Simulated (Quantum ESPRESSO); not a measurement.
AlAs:

```
As Al
1.0
     0.00000    2.83040    2.83040
     2.83040    0.00000    2.83040
     2.83040    2.83040    0.00000
As Al
1 1
Cartesian
  4.2456 4.2456 4.2456
  0.0000 0.0000 0.0000
```

Base run:

```yaml
Program: Quantum ESPRESSO 7.5
Functional: LDA
Potentials_or_basis: PseudoDojo 0.4 FR PBE standard
Cutoff: 1143 eV
Density_cutoff: 4572 eV
k_mesh: 8 × 8 × 8
Occupations: fermi-dirac, width 0.05 eV
Spin: spin-orbit coupling, no magnetisation
```

Its results: band gap on the k mesh 1.27 eV, indirect (least direct gap 1.77 eV); pressure -0.6 GPa.

Problem. The run is repeated on the same cell with these changes: functional from LDA to PBE. What comes out?

Solution. Band gap on the k mesh 1.34 eV, indirect (least direct gap 1.95 eV); pressure 2.6 GPa.

PBE binds less tightly than LDA, so the same cell stands under more pressure.

Caveats: some levels on the path didn't converge; the potentials were made for another functional, which shifts forces and pressure (some runs).

Wall-clock times with 2 atoms in the input: LDA band structure with spin-orbit coupling, 4.5 min; PBE band structure with spin-orbit coupling, 4.5 min. They ran on one thread of Arm Neoverse V2. Each time covers all that its run computed. The hosts were shared, so the times are rough.
